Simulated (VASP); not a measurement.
MnNi3:

```xyz
4
Lattice="3.6270 0.0000 0.0000 0.0000 3.6270 0.0000 0.0000 0.0000 3.6270" Properties=species:S:1:pos:R:3 pbc="T T T"
Ni    0.0000    1.8135    1.8135
Ni    1.8135    0.0000    1.8135
Ni    1.8135    1.8135    0.0000
Mn    0.0000    0.0000    0.0000
```

Base run:

* Program: VASP 6.6.1
* Functional: PBE
* Dispersion: D4
* Potentials or basis: VASP PAW PBE potentials, release 64 (Ni, Mn_pv)
* Cutoff: 520 eV
* k mesh: 5 × 5 × 5
* Occupations: fermi-dirac, width 0.1 eV
* Spin: no spin polarisation

Its results: band gap on the k mesh none (metal or under the smearing width); pressure -21.6 GPa.

Problem. The run is repeated on the same cell with these changes: dispersion from D4 to none. What comes out?

Solution. Band gap on the k mesh none (metal or under the smearing width); pressure -16.7 GPa.

Dispersion adds attraction, which lowers the pressure at fixed volume and, as a term added to the energy, leaves the levels alone.

Caveats: so large a pressure means that the cell lies far from this level's equilibrium, or that cutoff or potentials fall short; the run has no spin polarisation; pairwise dispersion overbinds metals, which lowers pressure and volume (some runs).

Wall times with 4 atoms in the input: PBE single point, 8.8 s; PBE+D4 single point, 8.9 s. They ran on one MPI rank of Intel Xeon 6975P-C (Granite Rapids). Launch command: `mpirun -np 1 vasp_std > vasp.out`. This isn't a like-for-like benchmark. The hosts were shared with other jobs, which can slow a run.
